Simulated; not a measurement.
# Convergence test, WO2

Theory: DFT PBE, scalar-relativistic, plane waves, PAW.

```
W O
1.0
     4.86000    0.00000    0.00000
     0.00000    4.86000    0.00000
     0.00000    0.00000    2.77000
W O
2 4
Direct
  0.00000 0.00000 0.00000
  0.50000 0.50000 0.50000
  0.30000 0.30000 0.00000
  0.20000 0.80000 0.50000
  0.70000 0.70000 0.00000
  0.80000 0.20000 0.50000
```

* plane-wave cutoff: 420 eV
* occupation rule: Gaussian smearing, 0.1 eV
* spin treatment: unpolarised

The atoms stay fixed while the half-step-shifted k-point mesh is varied. ΔE is the energy extrapolated to zero smearing, less that of the reference run (8×8×12 Γ-centred mesh, Gaussian smearing 0.1 eV). The cell isn't necessarily relaxed at this level. Spin–orbit coupling is left out. Pressure is positive in compression.

```json
{"shifted mesh": "4×4×6", "ΔE (meV/atom)": "14.1", "P (GPa)": "20.82", "largest change of a force component (eV/Å)": "0.111", "irreducible points": "9"}
{"shifted mesh": "6×6×8", "ΔE (meV/atom)": "-4.98", "P (GPa)": "20.55", "largest change of a force component (eV/Å)": "0.075", "irreducible points": "24"}
{"shifted mesh": "6×6×10", "ΔE (meV/atom)": "2.85", "P (GPa)": "20.72", "largest change of a force component (eV/Å)": "0.019", "irreducible points": "30"}
```

Cost: 3 runs of about 0.2 core-minutes in all, on AMD EPYC 7R43 (Zen 3) (shared hosts).